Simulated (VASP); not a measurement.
# ZrSe2 (P-3m1) in VASP: settings compared, part 2 of 2

VASP 6.6.1.

### Step 4. Band structure, r2SCAN

File INCAR:

```
PREC = Accurate
ENCUT = 520
EDIFF = 1E-7
ISMEAR = 0
SIGMA = 0.03
LREAL = False
LASPH = True
NELM = 80
ALGO = Normal
ISIF = 2
LWAVE = False
LCHARG = False
LMAXMIX = 4
METAGGA = R2SCAN
LMIXTAU = True
NBANDS = 19
KPAR = 2
```

File KPOINTS:

```
regular mesh
0
Gamma
  9 9 5
```

File POSCAR:

```
ZrSe2                                   
1.0
    3.7385421888      0.0000000000     -0.0000000000
   -1.8692710944      3.2376725087      0.0000000000
    0.0000000000     -0.0000000000      6.0321894018
  Zr              Se            
     1     2
Direct
     0.0000000000000000    0.0000000000000000    0.0000000000000000
     0.3333333332999970    0.6666666667000030    0.2650002634785272
     0.6666666667000030    0.3333333332999970    0.7349997365214729
```

KPOINTS_OPT is that of step 3.

Potentials or basis: VASP PAW PBE potentials, release 64 (Zr_sv, Se).

On the command line:

```bash
$ cat potpaw_PBE.64/Zr_sv/POTCAR potpaw_PBE.64/Se/POTCAR > POTCAR
$ mpirun -np 2 vasp_std > vasp.out
```

OUTCAR:

```text
PREC = Accurate
   ENCUT = 520
   EDIFF = 1E-7
   ISMEAR = 0
   LREAL = False
   LASPH = True
   NELM = 80
   ISIF = 2
   METAGGA = R2SCAN

 ion  position               nearest neighbor table
   1  0.000  0.000  0.000-   2 2.69   3 2.69   3 2.69   2 2.69   3 2.69   2 2.69
   2  0.333  0.667  0.265-   1 2.69   1 2.69   1 2.69
   3  0.667  0.333  0.735-   1 2.69   1 2.69   1 2.69

  LATTYP: Found a hexagonal cell.
 ALAT       =     3.7385421888
 C/A-ratio  =     1.6135137969

  Lattice vectors:

 A1 = (   3.7385421888,   0.0000000000,   0.0000000000)
[... 194 lines left out ...]
      6      -7.7867      2.00000
[... 505 lines left out ...]
      6      -7.8786      2.00000
[... 11 lines left out ...]
     18      12.2374      0.00000
     19      12.4440      0.00000

 [... further k-points ...]
[... 5 lines left out ...]
  --------------------------------------------------------------------------------------
  -------------------------------------------------------------------------------------
  Total        1.2634286      1.2634286      0.6916645     -0.0000000     -0.0000000      0.0000000
  in kB       27.7236958     27.7236958     15.1773484     -0.0000000     -0.0000000      0.0000000
  external PRESSURE =      23.5415800 kB  Pullay stress =       0.0000000 kB

 VOLUME and BASIS-vectors are now :
 -----------------------------------------------------------------------------
  energy-cutoff  :      520.00
  volume of cell :       73.01
      direct lattice vectors                 reciprocal lattice vectors
     3.738542189  0.000000000  0.000000000     0.267483941  0.154431926  0.000000000
    -1.869271094  3.237672509  0.000000000     0.000000000  0.308863851  0.000000000
     0.000000000  0.000000000  6.032189402     0.000000000  0.000000000  0.165777288

 POSITION                                       TOTAL-FORCE (eV/Angst)
 -----------------------------------------------------------------------------------
      0.00000      0.00000      0.00000         0.000000      0.000000      0.000000
     -0.00000      2.15845      1.59853        -0.000000      0.000000     -0.223401
      1.86927      1.07922      4.43366         0.000000     -0.000000      0.223401
 -----------------------------------------------------------------------------------
    total drift:                               -0.000000      0.000000      0.000000

  FREE ENERGIE OF THE ION-ELECTRON SYSTEM (eV)
  ---------------------------------------------------
  free  energy   TOTEN  =       -56.0496889178 eV

  energy  without entropy=      -56.0496889178  energy(sigma->0) =      -56.04968892
```

stdout:

```text
POSCAR found type information on POSCAR ZrSe
 POSCAR found :  2 types and       3 ions
 scaLAPACK will be used
 -----------------------------------------------------------------------------
|                                                                             |
|                                                                             |
|     You enforced a specific xc type in the INCAR file but a different       |
|     I HOPE YOU KNOW WHAT YOU ARE DOING!                                     |
|                                                                             |
 -----------------------------------------------------------------------------

 LDA part: xc-table for (None), standard interpolation
 POSCAR, INCAR and KPOINTS ok, starting setup
 FFT: planning ... GRIDC
 FFT: planning ... GRID_SOFT
 FFT: planning ... GRID
 WAVECAR not read
 entering main loop
 Start KPOINTS_OPT (optional k-point list driver)
k-point batch [1-50\168]
k-point batch [51-100\168]
k-point batch [101-150\168]
k-point batch [151-168\168]
```

It took 4 min on 2 MPI ranks of Intel Xeon Platinum 8488C (Sapphire Rapids), shared host; peak memory 0.25 GiB.

What came out:

| Quantity | Value |
| --- | --- |
| Free energy | -56.0497 eV |
| Pressure | 2.4 GPa |
| Largest force | 0.223 eV/Å |
| Band gap on the k mesh | 0.35 eV, indirect (least direct gap 1.23 eV) |
| Band gap along the path | 0.31 eV, indirect (least direct gap 1.23 eV) |

Forces in eV/Å, atoms in the order of the input:
```
Zr   0.000  0.000  0.000
Se   0.000  0.000 -0.223
Se   0.000  0.000  0.223
```

Levels at the corners of the path, in eV from the valence-band top:
| point | band 8 | band 9 | band 10 | band 11 | band 12 | band 13 | band 14 | band 15 | band 16 | band 17 |
| --- | --- | --- | --- | --- | --- | --- | --- | --- | --- | --- |
| Γ | -2.87 | -2.87 | -0.13 | -0.13 | 0.00 | 1.23 | 1.23 | 1.56 | 4.24 | 4.24 |
| M | -3.22 | -3.01 | -2.69 | -2.59 | -1.62 | 0.54 | 2.85 | 3.31 | 5.01 | 5.26 |
| M | -3.22 | -3.01 | -2.69 | -2.59 | -1.62 | 0.54 | 2.85 | 3.31 | 5.01 | 5.26 |
| K | -3.96 | -3.96 | -2.60 | -2.60 | -1.96 | 2.06 | 2.83 | 2.83 | 4.22 | 4.22 |
| K | -3.96 | -3.96 | -2.60 | -2.60 | -1.96 | 2.06 | 2.83 | 2.83 | 4.22 | 4.22 |
| Γ | -2.87 | -2.87 | -0.13 | -0.13 | 0.00 | 1.23 | 1.23 | 1.56 | 4.24 | 4.24 |
| Γ | -2.87 | -2.87 | -0.13 | -0.13 | 0.00 | 1.23 | 1.23 | 1.56 | 4.24 | 4.24 |
| A | -2.79 | -2.79 | -2.59 | -0.40 | -0.40 | 1.19 | 1.19 | 2.11 | 4.81 | 4.81 |
| A | -2.79 | -2.79 | -2.59 | -0.40 | -0.40 | 1.19 | 1.19 | 2.11 | 4.81 | 4.81 |
| L | -4.12 | -2.97 | -2.89 | -1.11 | -1.09 | 0.31 | 2.84 | 3.28 | 4.45 | 5.20 |
| L | -4.12 | -2.97 | -2.89 | -1.11 | -1.09 | 0.31 | 2.84 | 3.28 | 4.45 | 5.20 |
| H | -4.10 | -3.54 | -2.86 | -2.29 | -2.29 | 2.12 | 2.29 | 2.29 | 5.22 | 5.22 |
| H | -4.10 | -3.54 | -2.86 | -2.29 | -2.29 | 2.12 | 2.29 | 2.29 | 5.22 | 5.22 |
| A | -2.79 | -2.79 | -2.59 | -0.40 | -0.40 | 1.19 | 1.19 | 2.11 | 4.81 | 4.81 |
| L | -4.12 | -2.97 | -2.89 | -1.11 | -1.09 | 0.31 | 2.84 | 3.28 | 4.45 | 5.20 |
| M | -3.22 | -3.01 | -2.69 | -2.59 | -1.62 | 0.54 | 2.85 | 3.31 | 5.01 | 5.26 |
| K | -3.96 | -3.96 | -2.60 | -2.60 | -1.96 | 2.06 | 2.83 | 2.83 | 4.22 | 4.22 |
| H | -4.10 | -3.54 | -2.86 | -2.29 | -2.29 | 2.12 | 2.29 | 2.29 | 5.22 | 5.22 |

Caveat: the PAW data sets were made with another functional, which shifts forces and pressure a little.

### Step 5. The runs side by side

```tsv
level	potentials or basis	gap on the mesh (eV)	pressure (GPa)	largest force (eV/Å)
PBE	VASP PAW PBE potentials, release 64 (Zr_sv, Se)	0.05	2.8	0.02
LDA	VASP PAW LDA potentials, release 64 (Zr_sv, Se)	-	-2.7	0.31
r2SCAN	VASP PAW PBE potentials, release 64 (Zr_sv, Se)	0.35	2.4	0.22
```

Alike in all rows: task band structure; no spin polarisation; cell as given; k mesh 9 × 9 × 5; cutoff (eV) 520; smearing gaussian 0.03 eV.

Caveats: the PAW data sets were made with another functional, which shifts forces and pressure a little (some runs).

Absolute energies hang on the potentials; compare differences alone.

### Step 6. Comparison with measurements

Step 2. Measured gap of ZrSe2: 1.2 eV (indirect; quoted in “Stress-Tuned Optical Transitions in Layered 1T-MX2 (M= Hf, Zr, Sn; X= S, Se) Crystals”, 2022, arxiv:2210.12074). This calculation gives 0.01 eV (-1.19 eV). So large a miss can be the level of theory's own, or it may mean another phase, state or a wrong row. Spin-orbit coupling on Se, Zr is left out. The value is that of PBE, without temperature or zero-point motion. Semilocal functionals fall short of measured gaps as a rule.

Step 3. Against the measured gap of ZrSe2, 1.2 eV (indirect; quoted in “Stress-Tuned Optical Transitions in Layered 1T-MX2 (M= Hf, Zr, Sn; X= S, Se) Crystals”, 2022, arxiv:2210.12074), the calculated 0.00 eV is off by -1.20 eV. So large a miss can be the level of theory's own, or it may mean another phase, state or a wrong row. Spin-orbit coupling on Se, Zr is left out. The value is that of LDA, without temperature or zero-point motion. Semilocal functionals fall short of measured gaps as a rule.

Step 4. Measured gap of ZrSe2: 1.2 eV (indirect; quoted in “Stress-Tuned Optical Transitions in Layered 1T-MX2 (M= Hf, Zr, Sn; X= S, Se) Crystals”, 2022, arxiv:2210.12074). This calculation gives 0.31 eV (-0.89 eV). Spin-orbit coupling on Se, Zr is left out. The value is that of r2SCAN, without temperature or zero-point motion.
